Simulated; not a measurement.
Crystal: CuNiAu.

```
Au Cu Ni
1.0
     2.74582    0.00000    0.00000
    -1.37291    2.37795    0.00000
     0.00000    0.00000    6.34098
Au Cu Ni
1 1 1
Direct
  0.33333 0.66667 0.99786
  0.00000 0.00000 0.35092
  0.66667 0.33333 0.65122
```

The cell comes from a database or a generator and needn't be the stable form of this composition.

```yaml
Program: an electronic-structure code
Task: single point
Functional: PBEsol
Potentials_or_basis: all-electron LAPW, scalar-relativistic
Cutoff: 315 eV (chosen from the basis error)
Basis_error_allowed: 0.001 eV/atom
k_mesh: 11 × 11 × 4
Occupations: fermi-dirac, width 0.05 eV
Spin: collinear spin, ferromagnetic start
Starting_moments: "[0.0, 0.6, 1.0] μB"
```

On this cell: pressure -7.2 GPa; largest force 0.040 eV/Å; net moment 0.00 μB per cell; band gap on the k mesh none (metal or under the smearing width).

The same run follows on a disturbed copy (atoms moved at random, drawn with an rms of 0.05 Å):

```
CELL_PARAMETERS angstrom
2.74582 0.00000 0.00000
-1.37291 2.37795 0.00000
0.00000 0.00000 6.34098
ATOMIC_POSITIONS crystal
Au 0.34711 0.67885 0.99215
Cu 0.00141 0.00579 0.35458
Ni 0.66562 0.31408 0.65481
```

Question: What changes?

Answer: The energy (extrapolated to zero smearing) moves by +5.9 meV/atom; pressure -6.7 GPa; largest force 0.436 eV/Å; net moment 0.00 μB per cell; band gap on the k mesh none (metal or under the smearing width).

Forces on the atoms (eV/Å):
```
Au  -0.013 -0.092  0.426
Cu   0.057 -0.065 -0.209
Ni  -0.044  0.157 -0.217
```

Stress tensor (GPa, compression positive):
```
-6.87 -0.09 -0.17
-0.09 -7.02 -0.11
-0.17 -0.11 -6.33
```

Caveats: the starting moments weren't kept.

Of two timed runs behind this (PBEsol single point; inputs of 3 atoms), the shorter took 86 s of wall time and the longer 4.5 min, on 4 threads of Arm Neoverse V1. Launch command: `dft run input.yaml --threads 4 --pin off --max-ram 12288MiB --backend cpu --events-out ev --progress --plain --runs-dir out`. The hosts were shared with other jobs. The program was a development build.
